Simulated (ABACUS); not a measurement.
**K2S: equation of state with LDA**

K2S:

```xyz
3
Lattice="0.0000 3.7069 3.7069 3.7069 0.0000 3.7069 3.7069 3.7069 0.0000" Properties=species:S:1:pos:R:3 pbc="T T T"
K     1.8535    1.8535    1.8535
K     5.5604    5.5604    5.5604
S     0.0000    0.0000    0.0000
```

The cell is a database's computed one.

| Item | Value |
| --- | --- |
| Program | ABACUS 3.10.1 |
| Task | equation of state |
| Functional | LDA |
| Potentials or basis | PseudoDojo NC SR 0.4.1 LDA stringent |
| Cutoff | 993 eV |
| Density cutoff | 3973 eV |
| Basis | plane waves |
| k mesh | 5 × 5 × 5 |
| Occupations | fermi-dirac, width 0.05 eV |
| Spin | no spin polarisation |
| Radial cutoff of the potentials (pseudo_rcut) | 7 bohr |
| SCF threshold on the density | 1e-08 |
| Max SCF steps | 100 |
| Eigensolver | dav |
| Mixing | broyden |
| Mixing share | 0.7 |
| Symmetry key | 1 |
| Bands | 16 |

The equilibrium volume is 30.99 Å³/atom (rough: see the caveat) and the bulk modulus is 24 GPa (rough).

Energy against volume, from the lowest point:
| volume (Å³/atom) | energy (meV/atom) |
| --- | --- |
| 31.921 | 0.00 |
| 33.280 | 9.10 |
| 34.638 | 24.11 |
| 35.997 | 43.70 |

All runs of the series together: 26 s on 4 threads of Intel(R) Xeon(R) 6975P-C (Granite Rapids) (shared host).

Caveat: the minimum lies near or beyond the end of the volumes run.
